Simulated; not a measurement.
# GaP (R-3m): reference runs

Reference runs on GaP: the cell as given and a disturbed copy.

All numbers are computed with an electronic-structure code; they aren't measurements. Logs are shortened: lines on timing, memory, paths and dates and some standing lists are left out, and cuts for length are marked.

**1. The crystal as given**

It takes space group R-3m (No. 166, trigonal). Conventional cell: a = 3.886 Å, b = 3.886 Å, c = 19.292 Å, α = 90.00°, β = 90.00°, γ = 120.00°. Ga (site symmetry 3m) has 3 P at 2.40 Å and 1 Ga at 2.49 Å as nearest neighbours. Around P (site symmetry 3m) lie 1 P at 2.21 Å and 3 Ga at 2.40 Å.

Measurements of this composition are mostly on another form, of space group No. 216.

**2. Single point, PBE**

Input file input.yaml:

```yaml
crystal:
  lattice:
    - [1.9430151755, 1.1218003346, 6.4308101003]
    - [-1.9430151755, 1.1218003346, 6.4308101003]
    - [0.0, -2.2436006692, 6.4308101003]
  atoms:
    - { symbol: Ga, position: [0.564628, 0.564628, 0.564628] }
    - { symbol: Ga, position: [0.435372, 0.435372, 0.435372] }
    - { symbol: P, position: [0.942611, 0.942611, 0.942611] }
    - { symbol: P, position: [0.057389, 0.057389, 0.057389] }
kpoints:
  mp_grid: { grid: [8, 8, 8] }
scf:
  occupations: { method: fermi_dirac, width: 0.05 }
hamiltonian:
  xc: pbe
  pseudopotentials: { kind: all_electron, lapw: { basis_error: 0.001 } }
output:
  forces: true
  stress: true
  eigenvalues: true
  populations: true
```

Potentials or basis: all-electron LAPW, scalar-relativistic.

Command:

```console
$ dft run input.yaml --threads 2 --pin off --max-ram 6144MiB --backend cpu --events-out ev --progress --plain --runs-dir out
```

Log:

```text
Warning: RAYON_NUM_THREADS=2 ignored (pool sized by the plan → 2); use --threads N
Ga: projections on atomic orbitals take those of the free atom 1s2 2s2 2p6 3s2 3p6 3d10 4s2 4p1, of charge +0.00 (hamiltonian.pseudopotentials.projection_atoms)
P: projections on atomic orbitals take those of the free atom 1s2 2s2 2p6 3s2 3p3, of charge +0.00 (hamiltonian.pseudopotentials.projection_atoms)
LAPW: plane waves up to 8.991 Å⁻¹, error target 1.0e-3 eV per atom; small_component_spin mean_spin; P in spheres of 1.107 Å, 13 of its electrons in bands, Dirac shells []; Ga in spheres of 1.247 Å, 21 of its electrons in bands, Dirac shells [] (how accurate: hamiltonian.pseudopotentials.lapw.basis_error, Limitations)
Engine: dft, x86_64-unknown-linux-gnu
Pseudopotentials: kind: all_electron
Pseudopotential: Ga, LAPW, valence charge 21, lapw/all_electron/scalar/gaussian/Ga, Koelling and Harmon's equation, gaussian nucleus
Pseudopotential: P, LAPW, valence charge 13, lapw/all_electron/scalar/gaussian/P, Koelling and Harmon's equation, gaussian nucleus
Functional definition: PBE
  parameter kappa = 0.804
  parameter beta = 0.06672455060314922
  exchange = pbe_x(kappa = kappa, mu = beta*pi^2/3)
  correlation = pbe_c(beta = beta)
Crystal: 4 atoms, lattice volume = 84.102 Å³
Basis set: ecut = 307.96168108220263 eV, 1051 PW (Γ), FFT grids on a1−a3, a2−a3, a3, exchange–correlation at level 2
Bands: 41, of which v1, the nominal top of the filled ones, is band 34 counted from 1 (33 counted from 0)
Symmetry: 12 space group operations
Space group: R-3m (ITA 166), of the structure as read, at distance tolerance 4.4e-5 Å
k-points: 65 of 512
Non-local potential: Ga, projectors of the file, none
Non-local potential: P, projectors of the file, none
Initial density: superposition of atomic densities (chi_scale 0.1, normalization cell, long waves kept (reshape's long-wave potential 0.22 eV rms))
Initial wavefunctions: plane waves of lowest kinetic energy (no species holds an atomic orbital)
Functional: x = pbe(κ = 0.804, μ = 0.2195149727645171), c = pbe(β = 0.06672455060314922)
iter 1 solved again at ethr=1.69e-3 eV; its pass at ethr=1.00e-1 eV (dr2=1.15e0 eV) is discarded
SCF iter   1: F=—  HF=-124419.141148 eV  |F-HF|=—  |Δ(HF+E_count)|=         —  Δρ=3.48e-2  dr2=1.15e0  ethr=1.69e-3  ⟨swp⟩=2.0  Hψ=17906  notcnv=0
preconditioner: auto → Resta (q_TF=auto, 2.633 Å⁻¹)  ε∞=3.8  [insulator: Δε(μ)=1.043 eV  Ē_g=14.412 eV  σ=0.050 eV  W_gap=1.00  n_scr=28 (ndim 8)  ℏωp=24.3 eV  f_vac=0.032  D(μ)=0.00/eV (n_scr^D=0)  ε∞_Penn≈3.8]
SCF iter   2: F=—  HF=-124418.912504 eV  |F-HF|=—  |Δ(HF+E_count)|=   2.29e-1  Δρ=2.00e-2  dr2=3.81e-1  ethr=1.69e-3  ⟨swp⟩=2.0  Hψ=7851  notcnv=0
SCF iter   3: F=—  HF=-124418.878660 eV  |F-HF|=—  |Δ(HF+E_count)|=   3.38e-2  Δρ=8.08e-3  dr2=7.46e-2  ethr=5.61e-4  ⟨swp⟩=2.0  Hψ=7847  notcnv=0
SCF iter   4: F=—  HF=-124418.841852 eV  |F-HF|=—  |Δ(HF+E_count)|=   3.68e-2  Δρ=2.80e-3  dr2=1.25e-2  ethr=1.10e-4  ⟨swp⟩=2.0  Hψ=7842  notcnv=0
iter 5 solved again at ethr=1.70e-6 eV; its pass at ethr=1.84e-5 eV (dr2=1.16e-3 eV) is discarded
SCF iter   5: F=—  HF=-124418.842739 eV  |F-HF|=—  |Δ(HF+E_count)|=         —  Δρ=9.95e-4  dr2=1.16e-3  ethr=1.70e-6  ⟨swp⟩=2.0  Hψ=12896  notcnv=0
the basis was enlarged: its passes take 423.1 KiB over the memory plan, 2 of 2 planned eigensolver slots
SCF iter   6: F=—  HF=-124418.844023 eV  |F-HF|=—  |Δ(HF+E_count)|=   1.28e-3  Δρ=3.09e-4  dr2=1.03e-4  ethr=1.70e-6  ⟨swp⟩=3.0  Hψ=8067  notcnv=0
SCF iter   7: F=—  HF=-124418.844207 eV  |F-HF|=—  |Δ(HF+E_count)|=   1.83e-4  Δρ=7.16e-5  dr2=4.83e-6  ethr=1.51e-7  ⟨swp⟩=3.0  Hψ=7916  notcnv=0
SCF iter   8: F=—  HF=-124418.844220 eV  |F-HF|=—  |Δ(HF+E_count)|=   1.37e-5  Δρ=1.14e-5  dr2=1.25e-7  ethr=7.10e-9  ⟨swp⟩=3.0  Hψ=7917  notcnv=0
SCF iter   9: F=-124418.844221 eV  HF=-124418.844221 eV  |F-HF|=2.69e-8  |Δ(HF+E_count)|=   3.11e-7  Δρ=3.78e-6  dr2=1.60e-8  ethr=1.84e-10  ⟨swp⟩=3.0  Hψ=7917  notcnv=0
SCF 1 converged in 9 iterations: F = -124418.844221 eV  dr2 = 1.60e-8
SCF converged after 9 iterations
Free energy (F): -124418.844221 eV
Harris-Foulkes:  -124418.844221 eV  (|F-HF|=2.69e-8)
Internal energy: -124418.844217 eV  (E = F + TS)
E sigma→0 (E₀):  -124418.844219 eV
Entropy (-TS):   -0.000004 eV (-0.001 meV/atom)
Fermi energy:    8.775099 eV
--- Per-component energies (eV) ---
  E_band       = -3613.180672
  E_kinetic    = 126565.130358
  E_xc         = -5382.469991
  E_electrostatic = -245601.504584  (all electrons and nuclei)
  E_smearing   = -0.000004  (= −TS)
  E_closure    = 0.000000  (closes the sum)
  E_atoms      = -124401.137646  (free atoms, spherical and without spin; not in F)
  Σ components = -124418.844221   (vs F -124418.844221, Δ=0.00e0)
  Basis errors (estimates in eV, not in F): energy 2.9e-4 per atom: plane waves 2.4e-4 (1.4e-4 summed), levels above the bands 9.9e-50, relativity 2.5e-8, radial functions 4.4e-5, core shells 2.9e-10; eigenvalues (radial functions only) 9.2e-7; not estimated: angular momenta, meshes, grids; target (lapw.basis_error) 1.0e-3; muffin-tin radii P 1.107 Å, Ga 1.247 Å
--- Forces (eV/Å), atoms counted from 1 ---
  atom   1  Ga     0.00000000     0.00000000    -0.05236629
  atom   2  Ga    -0.00000000    -0.00000000     0.05236629
  atom   3  P     -0.00000000     0.00000000    -0.05318707
  atom   4  P      0.00000000    -0.00000000     0.05318707
  max |Σ_I F_I| component: 3.18e-18 eV/Å
--- Stress (GPa, compression-positive) ---
       -0.043549       0.000000       0.000000
        0.000000      -0.043549      -0.000000
        0.000000      -0.000000       0.170389
  P = ⅓ Tr σ = 0.0278 GPa (0.278 kbar)
--- Band table (eV; the first three rows and the last of 65) ---
  k-point 0: bands = ["-160.0847", "-160.0834", "-135.0537", "-135.0528", "-110.6177", "-110.6086", "-110.5408", "-110.5408", "-110.5401", "-110.5401", "-85.7924", "-85.7924", "-85.7915", "-85.7915", "-85.7711", "-85.7593", "-6.3762", "-6.2479", "-6.2479", "-6.2328", "-6.2328", "-6.1824", "-6.1824", "-6.0622", "-6.0622", "-6.0512", "-4.7709", "-2.0664", "1.2022", "6.5590", "6.5590", "8.0924", "8.3510", "8.3510", "9.4956", "9.8521", "11.1017", "12.0205", "12.0205", "12.7519", "12.7519"]
  k-point 1: bands = ["-160.0847", "-160.0834", "-135.0537", "-135.0528", "-110.6177", "-110.6086", "-110.5408", "-110.5408", "-110.5401", "-110.5401", "-85.7924", "-85.7924", "-85.7915", "-85.7915", "-85.7711", "-85.7593", "-6.3730", "-6.2667", "-6.2462", "-6.2419", "-6.2264", "-6.1852", "-6.1784", "-6.0696", "-6.0631", "-6.0351", "-4.6149", "-1.9239", "1.3018", "5.5940", "6.3657", "6.9630", "7.8176", "7.9757", "10.3481", "10.5613", "11.2588", "12.3096", "12.5336", "12.6461", "13.2715"]
  k-point 2: bands = ["-160.0847", "-160.0834", "-135.0537", "-135.0528", "-110.6177", "-110.6086", "-110.5408", "-110.5408", "-110.5401", "-110.5401", "-85.7924", "-85.7924", "-85.7915", "-85.7915", "-85.7711", "-85.7593", "-6.3665", "-6.3056", "-6.2602", "-6.2433", "-6.2108", "-6.1924", "-6.1676", "-6.0773", "-6.0652", "-6.0087", "-4.1958", "-1.5227", "1.4718", "4.2635", "5.0868", "5.9722", "7.0869", "7.3074", "10.5217", "10.9760", "11.3096", "13.2795", "13.4871", "13.7032", "14.5021"]
  k-point 64: bands = ["-160.0847", "-160.0834", "-135.0537", "-135.0528", "-110.6177", "-110.6086", "-110.5408", "-110.5408", "-110.5401", "-110.5401", "-85.7924", "-85.7924", "-85.7915", "-85.7915", "-85.7711", "-85.7593", "-6.3740", "-6.2456", "-6.2456", "-6.2355", "-6.2355", "-6.1835", "-6.1835", "-6.0649", "-6.0607", "-6.0607", "-4.5400", "-2.7842", "3.2699", "4.6394", "6.6488", "6.6488", "8.1022", "8.1022", "9.4897", "10.7173", "12.2037", "12.2037", "13.3752", "13.3752", "14.4905"]
--- Löwdin populations: 4 sites ---
  site symbol       q [e]
     0     Ga     31.0116
     1     Ga     31.0116
     2      P     14.9313
     3      P     14.9313
  spilling = 0.001240 (of n_electrons = 92.000000)
```

populations.tsv:

```text
# site	symbol	l	j	q
# orbitals = lowdin
# n_electrons = 92.000000
# spilling = 0.001240
# projection_atom_Ga: 1s2 2s2 2p6 3s2 3p6 3d10 4s2 4p1
# projection_atom_P: 1s2 2s2 2p6 3s2 3p3
0	Ga	0_1S	-	1.999990
0	Ga	0_2S	-	1.999481
0	Ga	0_3S	-	1.987758
0	Ga	0_4S	-	1.084313
0	Ga	1_2P	-	5.999991
0	Ga	1_3P	-	5.996396
0	Ga	1_4P	-	1.956650
0	Ga	2_3D	-	9.987063
1	Ga	0_1S	-	1.999990
1	Ga	0_2S	-	1.999481
1	Ga	0_3S	-	1.987758
1	Ga	0_4S	-	1.084313
1	Ga	1_2P	-	5.999991
1	Ga	1_3P	-	5.996396
1	Ga	1_4P	-	1.956650
1	Ga	2_3D	-	9.987063
2	P	0_1S	-	1.999815
2	P	0_2S	-	1.986320
2	P	0_3S	-	1.407235
2	P	1_2P	-	5.997923
2	P	1_3P	-	3.540042
3	P	0_1S	-	1.999815
3	P	0_2S	-	1.986320
3	P	0_3S	-	1.407235
3	P	1_2P	-	5.997923
3	P	1_3P	-	3.540042
```

Wall time 19 s (2 threads of Intel Xeon 6975P-C (Granite Rapids), shared host); peak memory 0.68 GiB.

What came out:

```
Free energy            : -124418.8442 eV
Pressure               : 0.0 GPa
Largest force          : 0.053 eV/Å
Band gap on the k mesh : 0.83 eV, indirect (least direct gap 1.13 eV)
```

Forces on the atoms (eV/Å):
```
Ga   0.000  0.000 -0.052
Ga   0.000  0.000  0.052
P    0.000  0.000 -0.053
P    0.000  0.000  0.053
```

Stress tensor (GPa, compression positive):
```
-0.04  0.00  0.00
 0.00 -0.04  0.00
 0.00  0.00  0.17
```

**3. Single point, PBE (atoms moved at random, drawn with an rms of 0.05 Å)**

input.yaml, as its differences from that of step 2:

```diff
@@ -6,6 +6,6 @@
   atoms:
-    - { symbol: Ga, position: [0.564628, 0.564628, 0.564628] }
-    - { symbol: Ga, position: [0.435372, 0.435372, 0.435372] }
-    - { symbol: P, position: [0.942611, 0.942611, 0.942611] }
-    - { symbol: P, position: [0.057389, 0.057389, 0.057389] }
+    - { symbol: Ga, position: [0.551569, 0.568809, 0.573289] }
+    - { symbol: Ga, position: [0.421272, 0.426557, 0.447093] }
+    - { symbol: P, position: [0.936592, 0.950531, 0.935712] }
+    - { symbol: P, position: [0.053032, 0.060416, 0.06] }
 kpoints:
```

Potentials or basis: all-electron LAPW, scalar-relativistic.

Command:

```console
$ dft run input.yaml --threads 2 --pin off --max-ram 6144MiB --backend cpu --events-out ev --progress --plain --runs-dir out
```

Log:

```text
Warning: RAYON_NUM_THREADS=2 ignored (pool sized by the plan → 2); use --threads N
Ga: projections on atomic orbitals take those of the free atom 1s2 2s2 2p6 3s2 3p6 3d10 4s2 4p1, of charge +0.00 (hamiltonian.pseudopotentials.projection_atoms)
P: projections on atomic orbitals take those of the free atom 1s2 2s2 2p6 3s2 3p3, of charge +0.00 (hamiltonian.pseudopotentials.projection_atoms)
LAPW: plane waves up to 8.687 Å⁻¹, error target 1.0e-3 eV per atom; small_component_spin mean_spin; P in spheres of 1.051 Å, 13 of its electrons in bands, Dirac shells []; Ga in spheres of 1.282 Å, 21 of its electrons in bands, Dirac shells [] (how accurate: hamiltonian.pseudopotentials.lapw.basis_error, Limitations)
[... 9 set-up lines as earlier in the session ...]
Crystal: 4 atoms, lattice volume = 84.102 Å³
Basis set: ecut = 287.487754759326 eV, 929 PW (Γ), FFT grids on a1−a3, a2−a3, a3, exchange–correlation at level 2
Bands: 41, of which v1, the nominal top of the filled ones, is band 34 counted from 1 (33 counted from 0)
Symmetry: 1 space group operations
Space group: P1 (ITA 1), of the structure as read, at distance tolerance 4.4e-5 Å
k-points: 260 of 512 (time reversal used)
[... 2 set-up lines as earlier in the session ...]
Initial density: superposition of atomic densities (chi_scale 0.1, normalization cell, long waves kept (reshape's long-wave potential 0.21 eV rms))
[... 2 set-up lines as earlier in the session ...]
[... 17 lines left out ...]
Harris-Foulkes:  -124418.787185 eV  (|F-HF|=2.17e-8)
Internal energy: -124418.787183 eV  (E = F + TS)
E sigma→0 (E₀):  -124418.787184 eV
Entropy (-TS):   -0.000002 eV (-0.000 meV/atom)
Fermi energy:    8.774059 eV
--- Per-component energies (eV) ---
  E_band       = -3613.612745
  E_kinetic    = 126565.299738
  E_xc         = -5382.470569
  E_electrostatic = -245601.616352  (all electrons and nuclei)
  E_smearing   = -0.000002  (= −TS)
  E_closure    = 0.000000  (closes the sum)
  E_atoms      = -124401.137646  (free atoms, spherical and without spin; not in F)
  Σ components = -124418.787185   (vs F -124418.787185, Δ=0.00e0)
  Basis errors (estimates in eV, not in F): energy 4.4e-4 per atom: plane waves 4.0e-4 (2.4e-4 summed), levels above the bands 9.2e-50, relativity 2.3e-8, radial functions 4.2e-5, core shells 5.5e-11; eigenvalues (radial functions only) 1.0e-6; not estimated: angular momenta, meshes, grids; target (lapw.basis_error) 1.0e-3; muffin-tin radii P 1.051 Å, Ga 1.282 Å
--- Forces (eV/Å), atoms counted from 1 ---
  atom   1  Ga     0.06803522     0.35827431    -0.53616022
  atom   2  Ga    -0.04215840     0.42197804     0.80503575
  atom   3  P     -0.04998176    -0.39019237     0.35591825
  atom   4  P      0.02410506    -0.39006183    -0.62479611
  max |Σ_I F_I| component: 2.34e-6 eV/Å
--- Stress (GPa, compression-positive) ---
        0.873856       0.093458      -0.091372
        0.093458       0.964795       0.096693
       -0.091372       0.096693      -1.309289
  P = ⅓ Tr σ = 0.1765 GPa (1.765 kbar)
--- Band table (eV; the first three rows and the last of 260) ---
  k-point 0: bands = ["-160.1560", "-160.0686", "-135.0896", "-135.0059", "-110.6851", "-110.6136", "-110.6110", "-110.6003", "-110.5252", "-110.5227", "-85.8308", "-85.8228", "-85.8046", "-85.7481", "-85.7407", "-85.7178", "-6.3535", "-6.2841", "-6.2748", "-6.2171", "-6.2129", "-6.1713", "-6.1692", "-6.0727", "-6.0572", "-6.0567", "-4.7442", "-2.1808", "1.4119", "6.5128", "6.5472", "8.1959", "8.2322", "8.3755", "9.3690", "9.8396", "10.8955", "12.0296", "12.1017", "12.6552", "12.7104"]
  k-point 1: bands = ["-160.1560", "-160.0686", "-135.0896", "-135.0059", "-110.6852", "-110.6136", "-110.6110", "-110.6003", "-110.5252", "-110.5227", "-85.8308", "-85.8228", "-85.8046", "-85.7481", "-85.7407", "-85.7178", "-6.3533", "-6.2937", "-6.2689", "-6.2239", "-6.2151", "-6.1767", "-6.1666", "-6.0691", "-6.0576", "-6.0498", "-4.5852", "-2.0384", "1.5078", "5.5173", "6.3398", "6.8657", "7.8386", "8.0818", "10.2529", "10.4811", "11.1901", "12.3068", "12.5611", "12.5721", "13.2325"]
  k-point 2: bands = ["-160.1560", "-160.0686", "-135.0896", "-135.0059", "-110.6852", "-110.6136", "-110.6110", "-110.6003", "-110.5252", "-110.5227", "-85.8308", "-85.8228", "-85.8046", "-85.7482", "-85.7407", "-85.7178", "-6.3618", "-6.3074", "-6.2559", "-6.2461", "-6.2102", "-6.1895", "-6.1546", "-6.0720", "-6.0588", "-6.0253", "-4.1545", "-1.6365", "1.6393", "4.1827", "5.0005", "5.9301", "7.1834", "7.3165", "10.4390", "10.8763", "11.3108", "13.3079", "13.5779", "13.6376", "14.4991"]
  k-point 259: bands = ["-160.1560", "-160.0686", "-135.0896", "-135.0059", "-110.6852", "-110.6136", "-110.6110", "-110.6003", "-110.5252", "-110.5227", "-85.8308", "-85.8228", "-85.8046", "-85.7481", "-85.7407", "-85.7178", "-6.3497", "-6.2842", "-6.2746", "-6.2178", "-6.2132", "-6.1726", "-6.1710", "-6.0872", "-6.0557", "-6.0549", "-4.5094", "-2.8505", "3.3859", "4.8470", "6.5933", "6.6342", "7.9736", "8.0230", "9.3532", "10.5706", "12.1541", "12.1694", "13.2898", "13.3398", "14.5439"]
--- Löwdin populations: 4 sites ---
  site symbol       q [e]
     0     Ga     31.0158
     1     Ga     31.0125
     2      P     14.9353
     3      P     14.9219
  spilling = 0.001244 (of n_electrons = 92.000000)
```

populations.tsv:

```text
# site	symbol	l	j	q
# orbitals = lowdin
# n_electrons = 92.000000
# spilling = 0.001244
# projection_atom_Ga: 1s2 2s2 2p6 3s2 3p6 3d10 4s2 4p1
# projection_atom_P: 1s2 2s2 2p6 3s2 3p3
0	Ga	0_1S	-	1.999990
0	Ga	0_2S	-	1.999506
0	Ga	0_3S	-	1.988291
0	Ga	0_4S	-	1.088378
0	Ga	1_2P	-	5.999991
0	Ga	1_3P	-	5.996510
0	Ga	1_4P	-	1.955984
0	Ga	2_3D	-	9.987161
1	Ga	0_1S	-	1.999990
1	Ga	0_2S	-	1.999493
1	Ga	0_3S	-	1.987973
1	Ga	0_4S	-	1.075674
1	Ga	1_2P	-	5.999991
1	Ga	1_3P	-	5.996374
1	Ga	1_4P	-	1.966496
1	Ga	2_3D	-	9.986528
2	P	0_1S	-	1.999814
2	P	0_2S	-	1.986291
2	P	0_3S	-	1.412657
2	P	1_2P	-	5.997940
2	P	1_3P	-	3.538647
3	P	0_1S	-	1.999808
3	P	0_2S	-	1.985879
3	P	0_3S	-	1.404648
3	P	1_2P	-	5.997867
3	P	1_3P	-	3.533713
```

It took 1.9 min on 2 threads of Intel Xeon 6975P-C (Granite Rapids), shared host; peak memory 1.5 GiB.

What came out:

```yaml
Free_energy: -124418.7872 eV
Pressure: 0.2 GPa
Largest_force: 0.910 eV/Å
Band_gap_on_the_k_mesh: 0.84 eV, indirect (least direct gap 0.99 eV)
```

Forces on the atoms (eV/Å):
```
Ga   0.068  0.358 -0.536
Ga  -0.042  0.422  0.805
P   -0.050 -0.390  0.356
P    0.024 -0.390 -0.625
```

Stress tensor (GPa, compression positive):
```
 0.87  0.09 -0.09
 0.09  0.96  0.10
-0.09  0.10 -1.31
```

A k mesh can miss the band edges.
